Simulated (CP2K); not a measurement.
Runs of CP2K 2026.2 on Ta2O5. The structure is monoclinic, space group C2 (No. 5). The conventional cell has a = 8.837 Å, b = 6.654 Å, c = 6.110 Å, α = 90.00°, β = 133.12°, γ = 90.00°. Around Ta (site symmetry 1) lie 5 O at 1.87 to 2.08 Å. O (site symmetry 1) is surrounded by 2 Ta at 1.90 to 1.94 Å. O (site symmetry 1) is surrounded by 2 Ta at 1.87 to 2.08 Å. O (site symmetry 2) has 2 Ta at 1.93 Å as nearest neighbours. The cell comes from a database or a generator and needn't be the stable form of this composition.

```csv
level,U,PLUS_U_METHOD,gap on the mesh (eV),largest force (eV/Å)
LDA+U,Ta d U = 8.0 eV,MULLIKEN,4.57,1.66
LDA+U,Ta d U = 4.0 eV,MULLIKEN,4.44,(a)
LDA+U,Ta d U = 2.0 eV,MULLIKEN,(b),(c)
LDA+U,Ta d U = 6.0 eV,MULLIKEN,4.64,1.62
LDA,-,-,3.59,1.65
```

Alike in all rows: task single point; potentials or basis GTH_POTENTIALS Ta GTH-PADE-q13, O GTH-PADE-q6; DZVP-MOLOPT-SR-GTH basis; no spin polarisation; cell as given; k mesh 5 × 5 × 5; smearing fermi-dirac 0.05 eV.

Question: Fill in the values left out.

Answer: (a) 1.59; (b) 4.00; (c) 1.58.

Caveats: spin-orbit coupling is left out, which moves the levels of the heavy elements; an odd mesh through Γ misses points on the zone boundary, where band edges often lie; the basis of atomic orbitals isn't converged, which shifts pressures, moduli and gaps; forces of over 1 eV/Å show positions far from the minimum, so gaps and moduli don't describe the material at rest; this program's U acts on Mulliken populations of all basis functions of the shell, so it isn't the U of plane-wave codes (some runs); energies scatter by some meV and the pressure isn't listed (some runs).

A k mesh can miss the band edges, and the runs leave out spin-orbit coupling on Ta.

Wall times with 7 atoms in the input: LDA single point, 50 s; LDA+U single point (4 runs), 50 to 56 s each. They ran on one thread of Arm Neoverse V2. Launch command: `OMP_NUM_THREADS=1 cp2k.psmp -i ta2o5_scf.inp -o ta2o5_scf.out`. Each time covers all that its run computed. The hosts were shared with other jobs, which can slow a run.
